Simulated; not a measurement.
Electric field gradients in La3TaCl6O4

The cell is a Materials Project structure (computed, not necessarily an observed phase).

```cif
data_La3TaCl6O4
_symmetry_space_group_name_H-M 'P6_3/m'
_symmetry_Int_Tables_number 176
_cell_length_a 13.0057
_cell_length_b 13.0057
_cell_length_c 4.0154
_cell_angle_alpha 90.000
_cell_angle_beta 90.000
_cell_angle_gamma 120.000
loop_
_atom_site_label
_atom_site_type_symbol
_atom_site_symmetry_multiplicity
_atom_site_Wyckoff_symbol
_atom_site_fract_x
_atom_site_fract_y
_atom_site_fract_z
La La 6 h 0.3973 0.1160 0.7500
Ta Ta 2 d 0.3333 0.6667 0.7500
Cl9 Cl 6 h 0.4434 0.3730 0.7500
Cl15 Cl 6 h 0.1429 0.8943 0.7500
O21 O 6 h 0.2012 0.6922 0.7500
O27 O 2 c 0.6667 0.3333 0.7500
```

One atom of each set is listed.

Computed with an electronic-structure code: DFT, PBE, plane waves and PAW, scalar-relativistic, 420 eV cutoff, Γ-centred 2×2×6 k-points, Fermi–Dirac smearing 0.02 eV.

V_zz is the principal component of the electric field gradient with the largest magnitude, η = (V_xx − V_yy)/V_zz and C_Q = eQV_zz/h.

¹³⁹La: I = 7/2, Q = 206.0 mb; 181Ta: I = 7/2, Q = 3170 mb; ³⁷Cl: I = 3/2, Q = -63.93 mb; O-17: I = 5/2, Q = -25.58 mb. Q values from Pyykkö, Mol. Phys. 116, 1328 (2018).

```tsv
site	atoms	first shell	V_zz (10²¹ V/m²)	η	C_Q (MHz)
La	6	2 O at 2.40 Å, 7 Cl at 2.93–3.32 Å; also 1 O at 3.22 Å	-16.99	0.38	-84.6
Ta	2	5 O at 1.91–2.01 Å	-8.32	0.00	-638
Cl9	6	4 La at 3.04–3.32 Å, 2 Ta at 3.77 Å	1.53	0.64	-2.37
Cl15	6	3 La at 2.93–3.12 Å	-5.11	0.69	7.90
O21	6	1 Ta at 1.91 Å, 2 La at 2.40 Å	-1.99	0.96	1.23
O27	2	2 Ta at 2.01 Å, angle 180°; also 3 La at 3.22 Å	1.31	0.00	-0.811
```

An axis of threefold or higher order runs through Ta and O27, so V_zz lies along it and η is zero. At Cl15 V_zz stands upright on the plane through its three neighbours (within 2°).

Without spin–orbit coupling the gradients at and beside Ta can be off by some per cent, at some sites by more. With these PAW files V_zz is typically within 2 to 3 % of all-electron values, but misses above 10 % occur on Ta. Where η is near 1 the sign of V_zz means little.

The run took 97 s of wall time (98 s of CPU time) and 1.3 GiB at its peak, on 1 thread of Arm Neoverse V2 (aarch64; 8 cores open to the job, memory cap 2.5 GiB, no GPU), a shared host with a load of 0.5 a core.
